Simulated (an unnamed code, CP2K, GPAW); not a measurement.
AlCu: programs and potentials compared

```xyz
2
Lattice="2.9975 0.0000 0.0000 0.0000 2.9975 0.0000 0.0000 0.0000 2.9975" Properties=species:S:1:pos:R:3 pbc="T T T"
Cu    1.4988    1.4988    1.4988
Al    0.0000    0.0000    0.0000
```

The cell comes from a database or a generator and needn't be the stable form of this composition.

Alike in all runs: task band structure; functional LDA; k mesh 9 × 9 × 9; occupations fermi-dirac, width 0.05 eV; no spin polarisation; no spin-orbit coupling. LDA stands for any of its common fits. Pressure is positive in compression and, in plane waves, holds the error of the finite cutoff.

```
                                                         program and potentials  plane-wave cutoff (eV)         notes  pressure (GPa)
     GPAW, the program's PAW data sets (release 1.2.1) made for this functional                     600             -           -7.98
                                unnamed, all-electron LAPW, scalar-relativistic                       -             -           -8.48
CP2K, GTH_POTENTIALS Cu GTH-PADE-q11, Al GTH-PADE-q3; TZVP-MOLOPT-PBE-GTH basis                       -  atomic basis           -7.66
```

The pressure spans -8.48 (unnamed code, all-electron LAPW, scalar-relativistic) to -7.66 GPa (CP2K, GTH_POTENTIALS Cu GTH-PADE-q11, Al GTH-PADE-q3; TZVP-MOLOPT-PBE-GTH basis), with all-electron results at -8.48. Rows in atomic bases carry the error of their basis and grid, which can be large.

The functional is the same throughout but for its coding, so the spread measures potentials, basis and numerics; runs on potential files found faulty are left out.

All three calculations put the cell under tension, from -7.66 to -8.48 GPa, so LDA would contract this CsCl-type lattice. The sign and rough size of the pressure therefore don't hinge on the treatment of the core. The likely reason is LDA's usual overbinding: it underestimates the energy gained from density inhomogeneity as atoms separate, and so favours short metallic bonds between the Al sp states and the Cu 4s and 3d states. This suggests that the lattice constant came from a gradient-corrected functional or from experiment, either of which would normally give a larger volume than LDA.

Both atoms sit at inversion centres of a cubic cell, so the forces vanish and the stress is isotropic, leaving a uniform volume change as the only first-order relaxation. The PAW result lies between the other two, and the remaining differences may partly reflect how the Cu semicore shell responds in each description. Turning the tension into an equilibrium lattice constant would also require the compressibility.

Wall times with 2 atoms in the input: LDA band structure in the unnamed code, 8.4 s on one thread of Intel Xeon at 2.7 GHz. The times give a sense of scale. The hosts were shared, so the times are rough. The unnamed code was a development build.
